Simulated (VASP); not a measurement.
Th under changes of volume

One of the cells (33.515 Å³/atom); the others are scaled copies at fixed shape and fractional positions:

```xyz
1
Lattice="0.0000 2.5590 2.5590 2.5590 0.0000 2.5590 2.5590 2.5590 0.0000" Properties=species:S:1:pos:R:3 pbc="T T T"
Th    0.0000    0.0000    0.0000
```

```yaml
Program: VASP 6.6.1
Functional: PBE
Potentials_or_basis: VASP PAW PBE potentials, release 64 (Th)
Cutoff: 520 eV
k_mesh: 9 × 9 × 9
Occupations: fermi-dirac, width 0.05 eV
Spin: no spin polarisation
```

| volume (Å³/atom) | energy over the lowest point (meV/atom) | pressure (GPa) |
| --- | --- | --- |
| 31.543 | ? | ? |
| 32.200 | 0.00 | 0.5 |
| 33.515 | 5.25 | -1.7 |
| 34.172 | 14.38 | -2.7 |
| 34.829 | 27.25 | -3.5 |

Q: What does the run at 31.543 Å³/atom give?

A: Energy over the lowest point 4.68 meV/atom; pressure 1.7 GPa.

Worked out: A Birch-Murnaghan fit of order 2 (a polynomial in V^(-2/3)) to the other rows has its minimum at 32.48 Å³/atom with B0 = V·E''(V) = 59 GPa. It gives 4.79 meV/atom at 31.543 Å³/atom, against the run's 4.68, and -dE/dV = 1.8 GPa, against 1.7.

Energies are extrapolated to zero smearing.

Run times: 5 timed runs behind this (PBE equation of state) took 12 to 14 s of wall time each (median 14 s), on one MPI rank of AMD EPYC 9R45 (Zen 5). Launch command: `mpirun -np 1 vasp_std > vasp.out`. The hosts were shared with other jobs.
